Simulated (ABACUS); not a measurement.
# CsAu (Pm-3m) in ABACUS: reference runs

How does CsAu come out in PBEsol? The cell is run as given and disturbed.

Everything below comes from runs of ABACUS 3.10.1. Logs are shortened: lines on timing, memory, paths and dates and some standing lists are left out, and cuts for length are marked.

## 1. Starting point

It takes space group Pm-3m (No. 221, cubic). Conventional cell: a = 4.258 Å, b = 4.258 Å, c = 4.258 Å, α = 90.00°, β = 90.00°, γ = 90.00°. Au (site symmetry m-3m) is surrounded by 8 Cs at 3.69 Å. Cs (site symmetry m-3m) is surrounded by 8 Au at 3.69 Å.

## 2. Single point, PBEsol

INPUT reads:

```
INPUT_PARAMETERS
suffix              CsAu
calculation         scf
basis_type          pw
pseudo_dir          ./
symmetry            1
dft_functional      pbesol
ecutwfc             76
pseudo_rcut         7
nspin               1
nbands              18
ks_solver           dav
smearing_method     fd
smearing_sigma      0.00367493
scf_thr             1e-08
scf_nmax            100
mixing_type         broyden
mixing_beta         0.7
cal_force           1
cal_stress          1
kpar                4
```

STRU reads:

```
ATOMIC_SPECIES
Au 196.9666 Au.upf
Cs 132.9055 Cs.upf

LATTICE_CONSTANT
1.8897261246

LATTICE_VECTORS
4.2580000000 0.0000000000 0.0000000000
0.0000000000 4.2580000000 0.0000000000
0.0000000000 0.0000000000 4.2580000000

ATOMIC_POSITIONS
Direct

Au
0.0
1
0.0000000000 0.0000000000 0.0000000000 1 1 1

Cs
0.0
1
0.5000000000 0.5000000000 0.5000000000 1 1 1
```

KPT reads:

```
K_POINTS
0
Gamma
6 6 6 0 0 0
```

Potentials or basis: PseudoDojo NC SR 0.4.1 PBEsol standard, plane waves.

The run is started by

```sh
> OMP_NUM_THREADS=1 mpirun -np 4 abacus > log
```

running log:

```text
ABACUS v3.10.1

               Atomic-orbital Based Ab-initio Computation at UStc

 ------------------------------------------------------------------------------------

 READING GENERAL INFORMATION
                           global_out_dir = OUT.CsAu/
                           global_in_card = INPUT
                               pseudo_dir = ./
[... 8 lines left out ...]

 READING ATOM TYPE 1
                               atom label = Au
                      L=0, number of zeta = 1
                      L=1, number of zeta = 1
                      L=2, number of zeta = 1
             number of atom for this type = 1

 READING ATOM TYPE 2
                               atom label = Cs
                      L=0, number of zeta = 1
                      L=1, number of zeta = 1
                      L=2, number of zeta = 1
             number of atom for this type = 1

                        TOTAL ATOM NUMBER = 2
DIRECT COORDINATES
    atom                   x                   y                   z     mag                  vx                  vy                  vz
taud_Au1            0.0000000000        0.0000000000        0.0000000000  0.0000        0.0000000000        0.0000000000        0.0000000000
taud_Cs1            0.5000000000        0.5000000000        0.5000000000  0.0000        0.0000000000        0.0000000000        0.0000000000

                          Volume (Bohr^3) = 520.971
                             Volume (A^3) = 77.1998

 Lattice vectors: (Cartesian coordinate: in unit of a_0)
               +4.258                  +0                  +0
                   +0              +4.258                  +0
                   +0                  +0              +4.258
 Reciprocal vectors: (Cartesian coordinate: in unit of 2 pi/a_0)
            +0.234852                  -0                  +0
                   -0           +0.234852                  -0
                   +0                  -0           +0.234852
 The esolver type has been set to : ksdft_pw

                PAO radial cut off (Bohr) = 7

 Read in pseudopotential file is Au.upf
                     pseudopotential type = NC
          exchange-correlation functional = PBESOL
                 nonlocal core correction = 1
                        valence electrons = 19
                                     lmax = 3
                           number of zeta = 4
                     number of projectors = 7
                           L of projector = 0
                           L of projector = 0
                           L of projector = 1
                           L of projector = 1
                           L of projector = 2
                           L of projector = 2
                           L of projector = 3
                PAO radial cut off (Bohr) = 7

 Read in pseudopotential file is Cs.upf
                     pseudopotential type = NC
          exchange-correlation functional = PBESOL
                 nonlocal core correction = 1
[... 168 lines left out ...]
 projector 8 L=3
      TOTAL NUMBER OF NONLOCAL PROJECTORS = 57

 Init Non-Local PseudoPotential table :
 Init Non-Local-Pseudopotential done.

                                     npwx = 5846

 Make real space PAO into reciprocal space.
       max mesh points in Pseudopotential = 701
     dq(describe PAO in reciprocal space) = 0.01
                                    max q = 1050

 number of pseudo atomic orbitals for Au is 4
WARNING: norm of atomic wavefunction # 3 of atomic type Au is 0.999937, renormalized
WARNING: norm of atomic wavefunction # 4 of atomic type Au is 0.99798, renormalized

 number of pseudo atomic orbitals for Cs is 3
WARNING: norm of atomic wavefunction # 2 of atomic type Cs is 0.999959, renormalized
WARNING: norm of atomic wavefunction # 3 of atomic type Cs is 0.876238, renormalized

 -------------------------------------------
 SELF-CONSISTENT
 -------------------------------------------
                                 init_chg = atomic

 PW ALGORITHM --------------- ION=   1  ELEC=   1--------------------------------

 Notice: Threshold on eigenvalues was too large.
 hsover_error=0.28 > DRHO=0.0513336
 Origin diag ethr = 0.01
 New diag ethr = 0.000183334

 Density error is 0.0539251760328
                          Error Threshold = 0.000183334439353
----------------------------------------------------------
     Energy           Rydberg                 eV
----------------------------------------------------------
 E_KohnSham     -341.6024643615      -4647.7399661589
 E_Harris       -342.1283879799      -4654.8955240811
 E_Fermi        0.5307147675         7.2207448510
----------------------------------------------------------
[... 63 lines left out ...]
 Density error is 1.29937719208e-09
                          Error Threshold = 3.6226879549e-10
----------------------------------------------------------
     Energy           Rydberg                 eV
----------------------------------------------------------
 E_KohnSham     -341.6101400037      -4647.8443986282
 E_KS(sigma->0) -341.6101399305      -4647.8443976324
 E_Harris       -341.6105087211      -4647.8494152855
 E_band         -33.7221468102       -458.8133454110
 E_one_elec     -188.3269322440      -2562.3193653788
 E_Hartree      100.5170903642       1367.6051753335
 E_xc           -63.8597827707       -868.8569187231
 E_Ewald        -189.9405152068      -2584.2732878682
 E_entropy(-TS) -0.0000001464        -0.0000019916
 E_descf        0.0000000000         0.0000000000
 E_exx          0.0000000000         0.0000000000
 E_Fermi        0.5442108900         7.4043690176
----------------------------------------------------------

 charge density convergence is achieved
 final etot is -4647.8443986 eV
 EFERMI = 7.4043690176 eV

 STATE ENERGY(eV) AND OCCUPATIONS    NSPIN == 1
 1/5 kpoint (Cartesian) = 0.0000 0.0000 0.0000 (5743 pws)
       1       -96.7571     0.00925926
       2       -48.0708     0.00925926
       3       -48.0708     0.00925926
       4       -48.0708     0.00925926
       5       -14.4288     0.00925926
       6      -0.962527     0.00925926
[... 79 lines left out ...]
       6       -1.22392       0.111111
[... 10 lines left out ...]
      17        11.7081    4.60886e-39
      18        12.4956    6.66954e-46

------------------------------------------------------------------------------------------
 TOTAL-FORCE (eV/Angstrom)
------------------------------------------------------------------------------------------
                       Au1         0.0000000000         0.0000000000         0.0000000000
                       Cs1         0.0000000000         0.0000000000         0.0000000000
------------------------------------------------------------------------------------------

----------------------------------------------------------------
 TOTAL-STRESS (KBAR)
----------------------------------------------------------------
        -8.9691305627        -0.0000000000        -0.0000000000
        -0.0000000000        -8.9691305627        -0.0000000000
        -0.0000000000        -0.0000000000        -8.9691305627
----------------------------------------------------------------
 TOTAL-PRESSURE: -8.969131 KBAR

 --------------------------------------------
 !FINAL_ETOT_IS -4647.8443986281708931 eV
 --------------------------------------------
```

stdout:

```text
ABACUS v3.10.1

               Atomic-orbital Based Ab-initio Computation at UStc

%%%%%%%%%%%%%%%%%%%%%%%%%%%%%%%%%%%%%%%%%%%%%%%%%%%%%%%%%%%%%%%%%%%%%%%%%%%%%%%%%%%%%%%%%%%%%%%%%%%%%%%%%
 Warning: the number of valence electrons in pseudopotential > 11 for Au: [Xe] 4f14 5d10 6s1
[... 34 lines left out ...]
 TOTAL-STRESS (KBAR)
----------------------------------------------------------------
        -8.9691305627        -0.0000000000        -0.0000000000
        -0.0000000000        -8.9691305627        -0.0000000000
        -0.0000000000        -0.0000000000        -8.9691305627
----------------------------------------------------------------
 TOTAL-PRESSURE: -8.969131 KBAR
```

It took 5.8 s on 4 MPI ranks of Intel Xeon 6975P-C (Granite Rapids), shared host; peak memory 0.48 GiB.

What came out:

```yaml
Free_energy: -4647.8444 eV
Pressure: -0.9 GPa
Band_gap_on_the_k_mesh: 0.90 eV, indirect (least direct gap 1.54 eV)
```

Caveat: spin-orbit coupling is left out, which moves the levels of the heavy elements.

## 3. Single point, PBEsol (atoms moved at random, drawn with an rms of 0.05 Å)

INPUT, as its differences from that of step 2:

```diff
@@ -20,2 +20,4 @@
 cal_stress          1
-kpar                4
+out_chg             1
+out_pot             2
+out_elf             1
```

STRU, as its differences from that of step 2:

```diff
@@ -18,3 +18,3 @@
 1
-0.0000000000 0.0000000000 0.0000000000 1 1 1
+-0.0094230000 -0.0049840000 0.0034270000 1 1 1
 
@@ -23,2 +23,2 @@
 1
-0.5000000000 0.5000000000 0.5000000000 1 1 1
+0.5016860000 0.5057980000 0.4897180000 1 1 1
```

KPT is that of step 2.

Potentials or basis: PseudoDojo NC SR 0.4.1 PBEsol standard, plane waves.

The run is started by

```sh
> OMP_NUM_THREADS=1 mpirun -np 4 abacus > log
```

running log:

```text
ABACUS v3.10.1

               Atomic-orbital Based Ab-initio Computation at UStc

 ------------------------------------------------------------------------------------

 READING GENERAL INFORMATION
                           global_out_dir = OUT.CsAu/
                           global_in_card = INPUT
                               pseudo_dir = ./
[... 8 lines left out ...]

 READING ATOM TYPE 1
                               atom label = Au
                      L=0, number of zeta = 1
                      L=1, number of zeta = 1
                      L=2, number of zeta = 1
             number of atom for this type = 1

 READING ATOM TYPE 2
                               atom label = Cs
                      L=0, number of zeta = 1
                      L=1, number of zeta = 1
[... 361 lines left out ...]
       2       -48.0731     0.00925926
       3       -48.0728     0.00925926
       4       -48.0727     0.00925926
       5       -14.4279     0.00925926
       6      -0.964064     0.00925926
[... 98 lines left out ...]
       5       -14.4010      0.0185185
       6       -1.22472      0.0185185
[... 10 lines left out ...]
      17        11.7101    6.71574e-40
      18        12.5066    8.09668e-47

[... levels at 106 further k points ...]

------------------------------------------------------------------------------------------
 TOTAL-FORCE (eV/Angstrom)
------------------------------------------------------------------------------------------
                       Au1         0.0321404845         0.0307209954        -0.0390018965
                       Cs1        -0.0321404845        -0.0307209954         0.0390018965
------------------------------------------------------------------------------------------

----------------------------------------------------------------
 TOTAL-STRESS (KBAR)
----------------------------------------------------------------
        -8.6806827376         0.1477271799        -0.1872246515
         0.1477271799        -8.6784178349        -0.1814040072
        -0.1872246515        -0.1814040072        -8.7009011209
----------------------------------------------------------------
 TOTAL-PRESSURE: -8.686667 KBAR

 --------------------------------------------
 !FINAL_ETOT_IS -4647.8415876562621634 eV
 --------------------------------------------
```

stdout:

```text
ABACUS v3.10.1

               Atomic-orbital Based Ab-initio Computation at UStc

%%%%%%%%%%%%%%%%%%%%%%%%%%%%%%%%%%%%%%%%%%%%%%%%%%%%%%%%%%%%%%%%%%%%%%%%%%%%%%%%%%%%%%%%%%%%%%%%%%%%%%%%%
 Warning: the number of valence electrons in pseudopotential > 11 for Au: [Xe] 4f14 5d10 6s1
[... 34 lines left out ...]
 TOTAL-STRESS (KBAR)
----------------------------------------------------------------
        -8.6806827376         0.1477271799        -0.1872246515
         0.1477271799        -8.6784178349        -0.1814040072
        -0.1872246515        -0.1814040072        -8.7009011209
----------------------------------------------------------------
 TOTAL-PRESSURE: -8.686667 KBAR
```

Run time: 51 s. Hardware: 4 MPI ranks of Intel Xeon 6975P-C (Granite Rapids), shared host; peak memory 0.52 GiB.

What came out:

| Quantity | Value |
| --- | --- |
| Free energy | -4647.8416 eV |
| Pressure | -0.9 GPa |
| Largest force | 0.059 eV/Å |
| Band gap on the k mesh | 0.92 eV, indirect (least direct gap 1.55 eV) |

Forces in eV/Å, atoms in the order of the input:
```
Au   0.032  0.031 -0.039
Cs  -0.032 -0.031  0.039
```

Levels at points of the mesh, in eV from the valence-band top:
```
           k point  band 12  band 13  band 14  band 15  band 16  band 17
(0.00, 0.00, 0.00)    -2.06    -2.06    -2.06     4.02     4.02     6.47
(0.50, 0.00, 0.00)    -2.04    -2.03    -0.87     0.92     4.01     4.49
(0.00, 0.50, 0.00)    -2.04    -2.03    -0.87     0.92     4.01     4.49
(0.50, 0.50, 0.00)    -2.22    -1.84    -1.13     3.51     3.52     4.47
(0.00, 0.00, 0.50)    -2.04    -2.03    -0.87     0.92     4.01     4.49
(0.50, 0.00, 0.50)    -2.23    -1.84    -1.13     3.51     3.52     4.47
(0.00, 0.50, 0.50)    -2.22    -1.84    -1.13     3.51     3.52     4.47
(0.50, 0.50, 0.50)    -1.83    -1.83     0.00     1.55     1.55     1.57
```

Caveat: spin-orbit coupling is left out, which moves the levels of the heavy elements.
